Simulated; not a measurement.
# AlRh under pressure

Level of theory: DFT PBE, scalar-relativistic, plane waves, PAW. Run with 420 eV cutoff, 14×14×14 k-mesh, Gaussian smearing of 0.10 eV, no spin polarisation.

Reference structure (relaxed):

```xyz
2
Lattice="3.0010 0.0000 0.0000 0.0000 3.0010 0.0000 0.0000 0.0000 3.0010" Properties=species:S:1:pos:R:3 pbc="T T T"
Al    0.0000    0.0000    0.0000
Rh    1.5005    1.5005    1.5005
```

Cell and atoms are relaxed at each pressure within the symmetry of the start, at zero temperature, so transitions that lower the symmetry aren't seen. The k-mesh given is that at zero pressure and may differ at others. a, b and c are the lengths of the cell vectors above.

```
P (GPa) V (Å³/atom) V/V0  a (Å) b (Å) c (Å)
     -1        13.58  1.005  3.006  3.006  3.006
      0        13.51  1.000  3.001  3.001  3.001
      1        13.44  0.995  2.996  2.996  2.996
      4        13.25  0.980  2.981  2.981  2.981
     12        12.80  0.947  2.947  2.947  2.947
     25        12.21  0.903  2.901  2.901  2.901
     50        11.37  0.841  2.833  2.833  2.833
     90        10.44  0.773  2.754  2.754  2.754
```

What bulk modulus and pressure derivative fit these points?

A third-order Birch–Murnaghan fit gives B0 = 196 GPa and B0' = 4.4.

Run times: 8 of the runs behind this (inputs of 2 atoms) needed 1.1 to 11 s of wall time each (median 8.3 s), on 1 to 4 threads of AMD EPYC 9R45 (Zen 5), where recorded. Of these: PBE cell relaxation, 1.1 s on 4 threads. Some hosts were shared, and the program was a development build.
